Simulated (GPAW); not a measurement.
## ZrIr in GPAW: convergence with bands over the usual count

Input of the first run (bands over the usual count 0.72); the others differ in this setting and in those tied to it:

Contents of run.py:

```python
from ase.dft.bandgap import bandgap
from ase.io import read, write
from ase.units import GPa
from gpaw import GPAW, PW

atoms = read('ZrIr.xyz')

calc = GPAW(mode=PW(600),
            xc='LDA',
            kpts={'size': (8, 8, 8), 'gamma': True},
            occupations={'name': 'fermi-dirac', 'width': 0.05},
            nbands=19,
            convergence={'density': 1e-05, 'energy': 1e-05},
            maxiter=100,
            txt='gpaw.txt')
atoms.calc = calc
energy = atoms.get_potential_energy()
forces = atoms.get_forces()
stress = atoms.get_stress()
calc.write('gs.gpw')
write('result.traj', atoms)
print(f'Energy: {energy:.6f} eV')
print('Forces (eV/A):')
print(forces.round(4))
print('Stress (GPa):', (stress / GPa).round(3))
print('Fermi level:', round(calc.get_fermi_level(), 4), 'eV')
print(f'Gap: {bandgap(calc)[0]:.4f} eV, direct: {bandgap(calc, direct=True)[0]:.4f} eV')
```

Contents of ZrIr.xyz:

```xyz
2
Lattice="3.3180000000 0.0000000000 0.0000000000 0.0000000000 3.3180000000 0.0000000000 0.0000000000 0.0000000000 3.3180000000" Properties=species:S:1:pos:R:3 pbc="T T T"
Ir     0.0000000000      0.0000000000      0.0000000000
Zr     1.6590000000      1.6590000000      1.6590000000
```

Potentials or basis: the program's PAW data sets (release 1.2.1) made for this functional, pw.

Run with:

```sh
$ OMP_NUM_THREADS=1 python run.py
```

Hardware: 1 thread of Arm Neoverse V2 (shared host).

| bands over the usual count | energy less the tightest run, at zero smearing (meV/atom) | SCF cycles | CPU time (s) | peak memory (GiB) |
| --- | --- | --- | --- | --- |
| 0.72 | 0.00 | 10 | 10 | 0.16 |
| 0.8 | 0.00 | 10 | 11 | 0.16 |
| 0.9 | 0.00 | 10 | 12 | 0.16 |
| 1 | 0.00 | 10 | 13 | 0.16 |
| 1.3 | 0.00 | 10 | 17 | 0.17 |
| 1.7 | 0.00 | 11 | 24 | 0.18 |
| 2.5 | 0.00 | 12 | 41 | 0.19 |

Against the tightest run, the energy stays within 1 meV/atom from 0.72 on. The tightest run that finished is the yardstick and may itself not be fully converged.

The run has no spin-orbit coupling, so splittings on Ir are missing.
